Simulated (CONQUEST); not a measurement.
A run of CONQUEST 1.3:

Conquest_input

```
IO.Title AgI
IO.Coordinates coords.dat
IO.FractionalAtomicCoords T
IO.Iprint 2
IO.Iprint_init 1
General.NumberOfSpecies 2
General.PseudopotentialType hamann
AtomMove.TypeOfRun static
AtomMove.FullStress T
Grid.GridCutoff 120
DM.SolutionMethod diagon
Diag.MPMesh T
Diag.GammaCentred T
Diag.MPMeshX 6
Diag.MPMeshY 6
Diag.MPMeshZ 5
Diag.kT 0.00183747
minE.SCTolerance 1e-6
SC.MaxIters 100
IO.AtomChargeOutput T
%block ChemicalSpeciesLabel
1 126.900 I
2 107.870 Ag
%endblock
```

The input coords.dat:

```
    8.2432531922     0.0000000000     0.0000000000
    0.0000000000     8.2432531922     0.0000000000
    0.0000000000     0.0000000000    11.6577204628
4
  0.0001185000   0.9944395000   0.4958135000 1 T T T
  0.5001185000   0.4944395000   0.9958135000 1 T T T
  0.0002830000   0.0098540000   0.0059910000 2 T T T
  0.5002830000   0.5098540000   0.5059910000 2 T T T
```

Potentials or basis: PseudoDojo NC PBE, DZP, grid cutoff 120 Ha.

Launch:

```console
$ Conquest
```

Hardware: 1 thread of Intel(R) Xeon(R) Platinum 8259CL CPU @ 2.50GHz (Skylake/Cascade Lake), on a shared host.

How long does it take, and how much memory?

Wall time 59 s on 1 thread of Intel(R) Xeon(R) Platinum 8259CL CPU @ 2.50GHz (Skylake/Cascade Lake), on a shared host, peak memory 0.72 GiB. Counts: scf iterations 6, k points 92, basis 64.
